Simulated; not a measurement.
**Ba3In2Br2O5: levels and charges under dearer methods**

A database entry relaxed whole under r2SCAN at zero pressure (I4/mmm, No. 139):

```
CELL_PARAMETERS angstrom
-2.13964 2.13964 13.08900
2.13964 -2.13964 13.08900
2.13964 2.13964 -13.08900
ATOMIC_POSITIONS crystal
Ba 0.50000 0.50000 0.00000
Ba 0.34700 0.34700 0.00000
Ba 0.65300 0.65300 0.00000
In 0.07885 0.07885 0.00000
In 0.92115 0.92115 0.00000
Br 0.20347 0.20347 0.00000
Br 0.79653 0.79653 0.00000
O 0.58891 0.08891 0.50000
O 0.08891 0.58891 0.50000
O 0.41109 0.91109 0.50000
O 0.91109 0.41109 0.50000
O 0.00000 0.00000 0.00000
```

Its volume is 19.97 Å³ an atom, +2.4 % against the entry's 19.50, a cell as deposited in COD (1992).

Single points on this cell with plane-wave PAW DFT (r2SCAN 500 eV, hybrids 420 eV; fermi-dirac occupations of width 0.020 eV; no moments): r2SCAN on a 8×8×8 Γ-centred mesh; r2SCAN with spin-orbit coupling on a 2×2×2 Γ-centred mesh; HSE06 on a 4×4×4 Γ-centred mesh; PBE0 on a 4×4×4 Γ-centred mesh.

Question: What does each level give for gap and charges?

Answer: The runs give:

```
                          level  gap (eV), or kind  pressure (GPa)  Bader charge of Ba (e)  Bader charge of In (e)  Bader charge of Br (e)  Bader charge of O (e)
                         r2SCAN               2.05             0.0                   +1.55                   +1.88                   -0.77                  -1.38
r2SCAN with spin-orbit coupling               2.04            -0.1                   +1.56                   +1.88                   -0.76                  -1.38
                          HSE06               2.77            -0.4                   +1.57                   +1.89                   -0.77                  -1.39
                           PBE0               3.48            -0.5                   +1.57                   +1.89                   -0.77                  -1.39
```

Under r2SCAN the gap is 2.05 eV, over mesh and band path. HSE06 moves it by +0.72 eV and PBE0 by +1.42 eV; PBE0 keeps its exact exchange at long range, which widens the gap over HSE06's by 0.70 eV on their common mesh. Spin-orbit coupling moves the r2SCAN gap by -0.01 eV.

Caveats: the relaxation kept the start's symmetry; HSE06 is read on its mesh and at the zone's corners, PBE0 on its mesh alone; hybrid pressures are good to a few tenths of a GPa; pressure is positive in compression.

Cost: 5 timed runs behind this (inputs of 12 atoms) took 76 s to 11 min of wall time each (median 2.9 min), on 4 threads of Intel Xeon Platinum 8375C (Ice Lake). Launch command: `dft run input.yaml --threads 4 --pin off --max-ram 10240MiB --backend cpu --events-out ev --progress --plain --runs-dir out`. The hosts were shared, and the program was a development build.
